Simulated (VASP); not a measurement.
GaAs:

```
CELL_PARAMETERS angstrom
3.99359 0.00000 0.00000
-1.99680 3.45855 0.00000
0.00000 0.00000 6.58611
ATOMIC_POSITIONS crystal
As 0.66667 0.33333 0.87402
As 0.33333 0.66667 0.37402
Ga 0.66667 0.33333 0.49998
Ga 0.33333 0.66667 0.99998
```

Measurements of this composition are mostly on another form, of space group No. 216.

Base run:

| Property | Result |
| --- | --- |
| Program | VASP 6.6.1 |
| Functional | PBE |
| Potentials or basis | VASP PAW PBE potentials, release 64 (As_GW, Ga_d_GW) |
| Cutoff | 600 eV |
| k mesh | 8 × 8 × 4 |
| Occupations | fermi-dirac, width 0.05 eV |
| Spin | no spin polarisation |

Its results: band gap on the k mesh 0.46 eV, direct.

Question: The run is repeated on the same cell with these changes: potentials or basis from VASP PAW PBE potentials, release 64 (As_GW, Ga_d_GW) to VASP PAW PBE potentials, release 64 (As, Ga); cutoff from 600 eV to 500 eV; valence electrons from 36 to 16. What comes out?

Answer: Band gap on the k mesh 0.53 eV, direct.

Timing: of two timed runs behind this (PBE band structure; inputs of 4 atoms), the shorter needed 54 s of wall time and the longer 1.7 min, on one MPI rank of AMD EPYC 9R45 (Zen 5). Launch command: `mpirun -np 1 vasp_std > vasp.out`. The hosts were shared, so the times are rough.
